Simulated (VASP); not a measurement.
**LaAs: single point with PBEsol**

LaAs:

```xyz
2
Lattice="0.0000 3.0755 3.0755 3.0755 0.0000 3.0755 3.0755 3.0755 0.0000" Properties=species:S:1:pos:R:3 pbc="T T T"
La    3.0755    3.0755    3.0755
As    0.0000    0.0000    0.0000
```

* Program: VASP 6.6.1
* Task: single point
* Functional: PBEsol
* Potentials or basis: VASP PAW PBE potentials, release 64 (La, As)
* Cutoff: 500 eV
* k mesh: 8 × 8 × 8
* Occupations: gaussian, width 0.1 eV
* Spin: no spin polarisation

```yaml
Pressure: -1.3 GPa
Band_gap_on_the_k_mesh: none (metal or under the smearing width)
```

Levels at points of the mesh, in eV from the Fermi level:
```csv
k point,band 4,band 5,band 6,band 7,band 8,band 9,band 10,band 11,band 12
"(0.00, 0.00, 0.00)",-15.53,-9.83,0.17,0.17,0.17,1.65,1.65,1.65,2.49
"(0.50, 0.00, 0.00)",-15.56,-8.50,-3.16,-1.67,-1.67,2.35,2.65,2.65,2.91
"(0.50, 0.50, 0.00)",-15.70,-9.46,-1.09,-0.15,-0.14,-0.14,2.76,2.79,2.86
```

Run time: 54 s on 1 thread of AMD EPYC 7R43 64-Core Processor (Zen 3), on a shared host, peak memory 0.15 GiB.

Caveat: the PAW data sets were made with another functional, which shifts forces and pressure a little. Spin-orbit coupling is left out, which matters for the levels of La.
